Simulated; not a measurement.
# TaSe2 (P-3m1): a series of runs

Runs on TaSe2. Level: LDA. Tasks: single point, equation of state.

All numbers are computed with an electronic-structure code; they aren't measurements. Logs are shortened: lines on timing, memory, paths and dates and some standing lists are left out, and cuts for length are marked.

## Step 1: The structure

It takes space group P-3m1 (No. 164, trigonal). Conventional cell: a = 3.510 Å, b = 3.510 Å, c = 6.600 Å, α = 90.00°, β = 90.00°, γ = 120.00°. Ta (site symmetry -3m) has 6 Se at 2.60 Å as nearest neighbours. Around Se (site symmetry 3m) lie 3 Ta at 2.60 Å.

The cell is a database's computed one.

## Step 2: Single point, LDA, 22.06 Å³/atom (volume scaled by 0.94)

Input file input.yaml:

```yaml
crystal:
  lattice:
    - [3.4381980296, 0.0, 0.0]
    - [-1.7190990148, 2.9775668369, 0.0]
    - [0.0, 0.0, 6.4648753566]
  atoms:
    - { symbol: Ta, position: [0.0, 0.0, 0.0] }
    - { symbol: Se, position: [0.3333333333, 0.6666666667, 0.24660727] }
    - { symbol: Se, position: [0.6666666667, 0.3333333333, 0.75339273] }
hamiltonian:
  xc: lda
  pseudopotentials: { kind: paw }
kpoints:
  mp_grid: { grid: [9, 9, 4] }
scf:
  occupations: { method: fermi_dirac, width: 0.05 }
output:
  forces: true
  stress: true
  eigenvalues: true
```

Potentials or basis: built-in PAW.

The run is started by

```console
$ dft run input.yaml --threads 2 --pin off --max-ram 5632MiB --backend cpu --events-out ev --progress --plain --runs-dir out
```

Log:

```text
Warning: RAYON_NUM_THREADS=2 ignored (pool sized by the plan → 2); use --threads N
Engine: dft, aarch64-unknown-linux-gnu
Pseudopotentials: kind: paw
Pseudopotential: Ta, paw, valence charge 13, recommended cutoff 420 eV (normal), Ta.paw
Pseudopotential: Se, paw, valence charge 16, recommended cutoff 420 eV (normal), Se.paw
Functional definition: SPW92
  exchange = slater_x
  correlation = pw_c
Crystal: 3 atoms, lattice volume = 66.184 Å³
Basis set: ecut = 420 eV, 1305 PW (Γ)
Bands: 27, of which v1, the nominal top of the filled ones, is band 23 counted from 1 (22 counted from 0)
Symmetry: 12 space group operations
Space group: P-3m1 (ITA 164), of the structure as read, at distance tolerance 4.0e-5 Å
k-points: 43 of 324
Non-local potential: Ta, projectors of the file, l = 0: 3, l = 1: 2, l = 2: 2, l = 3: 1
Non-local potential: Se, projectors of the file, l = 0: 2, l = 1: 2, l = 2: 3, l = 3: 1
PAW form: soft (Blöchl's): semilocal exchange-correlation on the pseudo side does not see the compensation charge
PAW frozen core: Ta, regenerated for the run's functional, and the local potential with it (the file was generated under x = pbe(κ = 0.804, μ = 0.2195149727645171), c = pbe(β = 0.06672455060314922))
PAW frozen core: Se, regenerated for the run's functional, and the local potential with it (the file was generated under x = pbe(κ = 0.804, μ = 0.2195149727645171), c = pbe(β = 0.06672455060314922))
PAW one-centre angular grid: Ta, 590 points (default); XC on 64 Gauss nodes
PAW one-centre angular grid: Se, 590 points (default); XC on 64 Gauss nodes
Initial density: superposition of atomic densities (neutral atoms: chi_scale 0, normalization atom), corrected by the library's trained network
Initial wavefunctions: pseudopotential atomic-orbital guess
Functional: x = slater, c = lda
SCF iter   1: F=—  HF=-20451.521484 eV  |F-HF|=—  |Δ(HF+E_count)|=         —  Δρ=4.76e-3  dr2=1.26e-2  ethr=1.77e-3  ⟨swp⟩=5.9  Hψ=4677  notcnv=0
preconditioner: auto → LDOS  [metal: Δε(μ)=0.040 eV  Ē_g=8.507 eV  σ=0.050 eV  W_gap=0.20  n_scr=22 (ndim 8)  ℏωp=18.8 eV  f_vac=0.077  D(μ)=2.06/eV (n_scr^D=22)  β→1.0]
SCF iter   2: F=—  HF=-20451.520094 eV  |F-HF|=—  |Δ(HF+E_count)|=   1.39e-3  Δρ=9.16e-4  dr2=4.37e-4  ethr=2.79e-5  ⟨swp⟩=2.0  Hψ=2545  notcnv=0
SCF iter   3: F=—  HF=-20451.519928 eV  |F-HF|=—  |Δ(HF+E_count)|=   1.66e-4  Δρ=4.79e-4  dr2=3.16e-4  ethr=9.71e-7  ⟨swp⟩=2.0  Hψ=2089  notcnv=0
SCF iter   4: F=—  HF=-20451.519751 eV  |F-HF|=—  |Δ(HF+E_count)|=   1.77e-4  Δρ=1.25e-4  dr2=5.50e-6  ethr=7.03e-7  ⟨swp⟩=2.0  Hψ=2089  notcnv=0
SCF iter   5: F=—  HF=-20451.519748 eV  |F-HF|=—  |Δ(HF+E_count)|=   3.04e-6  Δρ=3.22e-5  dr2=4.07e-7  ethr=1.22e-8  ⟨swp⟩=2.0  Hψ=2088  notcnv=0
SCF iter   6: F=-20451.519748 eV  HF=-20451.519748 eV  |F-HF|=2.40e-8  |Δ(HF+E_count)|=   2.15e-8  Δρ=6.77e-6  dr2=3.66e-8  ethr=2.22e-10  ⟨swp⟩=6.0  Hψ=4950  notcnv=0
SCF 1 converged in 6 iterations: F = -20451.519748 eV  dr2 = 3.66e-8
SCF converged after 6 iterations
Free energy (F): -20451.519748 eV
Harris-Foulkes:  -20451.519748 eV  (|F-HF|=2.40e-8)
Internal energy: -20451.503585 eV  (E = F + TS)
E sigma→0 (E₀):  -20451.511666 eV
Entropy (-TS):   -0.016163 eV (-5.388 meV/atom)
Fermi energy:    11.341557 eV
--- Per-component energies (eV) ---
  E_band       = -896.206772
  E_kinetic    = 608.204426
  E_local      = -5878.071489  (includes V_loc(G=0)·N_el)
  E_nonlocal   = -1158.020560
  E_hartree    = 2813.112081
  E_xc         = -425.964838
  E_vxc        = -403.551344  (∫ρ·V_xc dr)
  E_paw        = -11802.806643  (= ΣΔE_a)
  E_vpaw       = 309.018108  (= ΣTr[D̂ρ^β])
  E_aug_tail   = -0.001084  (compensation charges beyond the density's cutoff)
  E_ewald      = -4612.649106
  E_core_change = 4.693627  (= ΣΔE_core)
  E_smearing   = -0.016163  (= −TS)
  E_closure    = -0.000000  (closes the sum)
  Σ components = -20451.519748   (vs F -20451.519748, Δ=0.00e0)
--- Forces (eV/Å), atoms counted from 1 ---
  atom   1  Ta     0.00000000     0.00000000     0.00000000
  atom   2  Se     0.00000000     0.00000000     0.74677999
  atom   3  Se     0.00000000    -0.00000000    -0.74677999
  max |Σ_I F_I| component: 3.47e-18 eV/Å
--- Stress (GPa, compression-positive) ---
        0.459475       0.000000       0.000000
        0.000000       0.459475       0.000000
       -0.000000       0.000000       3.643285
  P = ⅓ Tr σ = 1.5207 GPa (15.207 kbar)
--- Band table (eV; the first three rows and the last of 43) ---
  k-point 0: bands = ["-57.2265", "-36.6388", "-36.6388", "-36.6382", "-36.6382", "-36.6263", "-36.6263", "-36.6258", "-36.6258", "-36.6191", "-36.6186", "-23.7182", "-23.7127", "-23.7127", "-3.6798", "-2.1319", "4.6862", "7.9599", "7.9599", "10.0846", "11.2057", "11.3486", "11.3486", "11.4687", "11.4687", "15.5325", "15.5325"]
  k-point 1: bands = ["-57.2265", "-36.6388", "-36.6388", "-36.6381", "-36.6381", "-36.6262", "-36.6262", "-36.6258", "-36.6258", "-36.6190", "-36.6186", "-23.7182", "-23.7127", "-23.7127", "-3.5978", "-2.2787", "5.0874", "7.9698", "7.9698", "8.9223", "11.2960", "11.2960", "11.4629", "11.4629", "11.8676", "15.6637", "15.6637"]
  k-point 2: bands = ["-57.2265", "-36.6389", "-36.6389", "-36.6381", "-36.6381", "-36.6262", "-36.6262", "-36.6258", "-36.6258", "-36.6189", "-36.6187", "-23.7182", "-23.7127", "-23.7127", "-3.4965", "-2.4418", "5.6489", "7.9645", "7.9800", "7.9800", "11.2452", "11.2452", "11.4568", "11.4568", "12.1551", "15.7993", "15.7993"]
  k-point 42: bands = ["-57.2164", "-36.6385", "-36.6373", "-36.6373", "-36.6365", "-36.6265", "-36.6265", "-36.6259", "-36.6259", "-36.6174", "-36.6174", "-23.8717", "-23.8717", "-23.6602", "-1.6633", "-1.6633", "6.0675", "6.1823", "6.1823", "7.7493", "8.0473", "8.0473", "12.6201", "12.6201", "12.6558", "16.1217", "16.1217"]
```

Wall time 1.9 s (2 threads of Arm Neoverse V1, shared host); peak memory 0.36 GiB.

What came out:

```
Free energy            : -20451.5197 eV
Pressure               : 1.5 GPa
Largest force          : 0.747 eV/Å
Band gap on the k mesh : none (metal or under the smearing width)
```

Caveat: the PAW data sets come from PBE, with cores solved anew for the run's functional, which leaves a small shift of forces and pressure.

## Step 3: Single point, LDA, 22.53 Å³/atom (volume scaled by 0.96)

input.yaml, as its differences from that of step 2:

```diff
@@ -2,5 +2,5 @@
   lattice:
-    - [3.4381980296, 0.0, 0.0]
-    - [-1.7190990148, 2.9775668369, 0.0]
-    - [0.0, 0.0, 6.4648753566]
+    - [3.4624114895, 0.0, 0.0]
+    - [-1.7312057448, 2.9985363083, 0.0]
+    - [0.0, 0.0, 6.5104041478]
   atoms:
```

Potentials or basis: built-in PAW.

The run is started by

```console
$ dft run input.yaml --threads 2 --pin off --max-ram 5632MiB --backend cpu --events-out ev --progress --plain --runs-dir out
```

It took 2.6 s on 2 threads of Arm Neoverse V1, shared host; peak memory 0.36 GiB.

The run converged. Its results:

| Item | Value |
| --- | --- |
| Free energy | -20451.5223 eV |
| Pressure | -0.9 GPa |
| Largest force | 0.406 eV/Å |
| Band gap on the k mesh | none (metal or under the smearing width) |

Caveat: the PAW data sets come from PBE, with cores solved anew for the run's functional, which leaves a small shift of forces and pressure.

## Step 4: Single point, LDA, 23.00 Å³/atom (volume scaled by 0.98)

input.yaml, as its differences from that of step 3:

```diff
@@ -2,5 +2,5 @@
   lattice:
-    - [3.4624114895, 0.0, 0.0]
-    - [-1.7312057448, 2.9985363083, 0.0]
-    - [0.0, 0.0, 6.5104041478]
+    - [3.486290944, 0.0, 0.0]
+    - [-1.7431454721, 3.0192165225, 0.0]
+    - [0.0, 0.0, 6.5553049057]
   atoms:
```

The run is started by

```console
$ dft run input.yaml --threads 2 --pin off --max-ram 5632MiB --backend cpu --events-out ev --progress --plain --runs-dir out
```

Run time: 2.1 s. Hardware: 2 threads of Arm Neoverse V1, shared host; peak memory 0.36 GiB.

The run converged. Its results:

| Item | Value |
| --- | --- |
| Free energy | -20451.5047 eV |
| Pressure | -3.1 GPa |
| Largest force | 0.090 eV/Å |
| Band gap on the k mesh | none (metal or under the smearing width) |

Caveat: the PAW data sets come from PBE, with cores solved anew for the run's functional, which leaves a small shift of forces and pressure.

## Step 5: Single point, LDA, 23.47 Å³/atom

input.yaml, as its differences from that of step 4:

```diff
@@ -2,5 +2,5 @@
   lattice:
-    - [3.486290944, 0.0, 0.0]
-    - [-1.7431454721, 3.0192165225, 0.0]
-    - [0.0, 0.0, 6.5553049057]
+    - [3.5098476785, 0.0, 0.0]
+    - [-1.7549238393, 3.039617253, 0.0]
+    - [0.0, 0.0, 6.59959885]
   atoms:
@@ -20 +20,5 @@
   eigenvalues: true
+  write_density: true
+  write_potential: true
+  elf: true
+  volumetric_format: npy
```

The run is started by

```console
$ dft run input.yaml --threads 2 --pin off --max-ram 5632MiB --backend cpu --events-out ev --progress --plain --runs-dir out
```

It took 2.9 s on 2 threads of Arm Neoverse V1, shared host; peak memory 0.37 GiB.

The run converged. Its results:

```yaml
Free_energy: -20451.4691 eV
Pressure: -5.0 GPa
Largest_force: 0.202 eV/Å
Band_gap_on_the_k_mesh: none (metal or under the smearing width)
```

Caveat: the PAW data sets come from PBE, with cores solved anew for the run's functional, which leaves a small shift of forces and pressure.

## Step 6: Single point, LDA, 23.94 Å³/atom (volume scaled by 1.02)

input.yaml, as its differences from that of step 5:

```diff
@@ -2,5 +2,5 @@
   lattice:
-    - [3.5098476785, 0.0, 0.0]
-    - [-1.7549238393, 3.039617253, 0.0]
-    - [0.0, 0.0, 6.59959885]
+    - [3.5330923803, 0.0, 0.0]
+    - [-1.7665461902, 3.0597477552, 0.0]
+    - [0.0, 0.0, 6.6433060764]
   atoms:
```

Potentials or basis: built-in PAW.

The run is started by

```console
$ dft run input.yaml --threads 2 --pin off --max-ram 5632MiB --backend cpu --events-out ev --progress --plain --runs-dir out
```

It took 2.9 s on 2 threads of Arm Neoverse V1, shared host; peak memory 0.37 GiB.

The run converged. Its results:

| Quantity | Value |
| --- | --- |
| Free energy | -20451.4174 eV |
| Pressure | -6.7 GPa |
| Largest force | 0.472 eV/Å |
| Band gap on the k mesh | none (metal or under the smearing width) |

Caveat: the PAW data sets come from PBE, with cores solved anew for the run's functional, which leaves a small shift of forces and pressure.

## Step 7: Single point, LDA, 24.41 Å³/atom (volume scaled by 1.04)

input.yaml, as its differences from that of step 6:

```diff
@@ -2,5 +2,5 @@
   lattice:
-    - [3.5330923803, 0.0, 0.0]
-    - [-1.7665461902, 3.0597477552, 0.0]
-    - [0.0, 0.0, 6.6433060764]
+    - [3.5560351814, 0.0, 0.0]
+    - [-1.7780175908, 3.0796168039, 0.0]
+    - [0.0, 0.0, 6.6864456363]
   atoms:
@@ -20,5 +20 @@
   eigenvalues: true
-  write_density: true
-  write_potential: true
-  elf: true
-  volumetric_format: npy
```

The run is started by

```console
$ dft run input.yaml --threads 2 --pin off --max-ram 5632MiB --backend cpu --events-out ev --progress --plain --runs-dir out
```

Wall time 2.2 s (2 threads of Arm Neoverse V1, shared host); peak memory 0.37 GiB.

The run converged. Its results:

```yaml
Free_energy: -20451.3510 eV
Pressure: -8.3 GPa
Largest_force: 0.722 eV/Å
Band_gap_on_the_k_mesh: none (metal or under the smearing width)
```

Caveat: the PAW data sets come from PBE, with cores solved anew for the run's functional, which leaves a small shift of forces and pressure.

## Step 8: Single point, LDA, 24.88 Å³/atom (volume scaled by 1.06)

input.yaml, as its differences from that of step 7:

```diff
@@ -2,5 +2,5 @@
   lattice:
-    - [3.5560351814, 0.0, 0.0]
-    - [-1.7780175908, 3.0796168039, 0.0]
-    - [0.0, 0.0, 6.6864456363]
+    - [3.5786856977, 0.0, 0.0]
+    - [-1.7893428489, 3.0992327264, 0.0]
+    - [0.0, 0.0, 6.7290356103]
   atoms:
```

The run is started by

```console
$ dft run input.yaml --threads 2 --pin off --max-ram 5632MiB --backend cpu --events-out ev --progress --plain --runs-dir out
```

It took 2.2 s on 2 threads of Arm Neoverse V1, shared host; peak memory 0.37 GiB.

Results (log left out):

```yaml
Free_energy: -20451.2717 eV
Pressure: -9.7 GPa
Largest_force: 0.953 eV/Å
Band_gap_on_the_k_mesh: none (metal or under the smearing width)
```

Caveat: the PAW data sets come from PBE, with cores solved anew for the run's functional, which leaves a small shift of forces and pressure.

## Step 9: Equation of state, LDA

Potentials or basis: built-in PAW.

No new run: the results of the series are fitted here.

Results:

| Quantity | Value |
| --- | --- |
| Equilibrium volume | 22.35 Å³/atom |
| Bulk modulus at fixed shape and positions | 114 GPa |
| Pressure derivative of the bulk modulus | 4.2 |

Energy against volume, from the lowest point:
| volume (Å³/atom) | energy (meV/atom) |
| --- | --- |
| 22.061 | 0.85 |
| 22.531 | 0.00 |
| 23.000 | 5.85 |
| 23.469 | 17.72 |
| 23.939 | 34.98 |
| 24.408 | 57.09 |
| 24.878 | 83.52 |

Caveat: the cell was scaled at fixed shape and fractional positions, which overstates the stiffness of a crystal with free parameters, most of all of layers and chains. Spin-orbit coupling is left out, which matters for the levels of Ta.
